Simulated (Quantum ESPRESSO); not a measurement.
TiPd: equation of state with PBEsol

TiPd:

```xyz
2
Lattice="2.8147 0.0000 0.0000 0.0000 2.8147 0.0000 0.0000 0.0000 3.8658" Properties=species:S:1:pos:R:3 pbc="T T T"
Pd    1.4074    1.4074    1.9329
Ti    0.0000    0.0000    0.0000
```

The cell comes from a database or a generator and needn't be the stable form of this composition.

* Program: Quantum ESPRESSO 7.5
* Task: equation of state
* Functional: PBEsol
* Potentials or basis: GBRV 1.5 PBEsol
* Cutoff: 612 eV
* Density cutoff: 4898 eV
* k mesh: 9 × 9 × 7
* Occupations: fermi-dirac, width 0.05 eV
* Spin: no spin polarisation

The equilibrium volume is 14.97 Å³/atom, the bulk modulus at fixed shape and positions is 176 GPa and the pressure derivative of the bulk modulus is 4.6.

Energy against volume, from the lowest point:
```tsv
volume (Å³/atom)	energy (meV/atom)
14.395	12.92
14.701	2.64
15.007	0.00
15.313	4.16
15.620	14.40
15.926	30.05
16.232	50.54
```

All runs of the series together: 4.9 min on 2 threads of Intel(R) Xeon(R) Processor @ 2.50GHz (Skylake/Cascade Lake), with other jobs on the host.

Caveat: the cell was scaled at fixed shape and fractional positions, which overstates the stiffness of a crystal with free parameters, most of all of layers and chains.
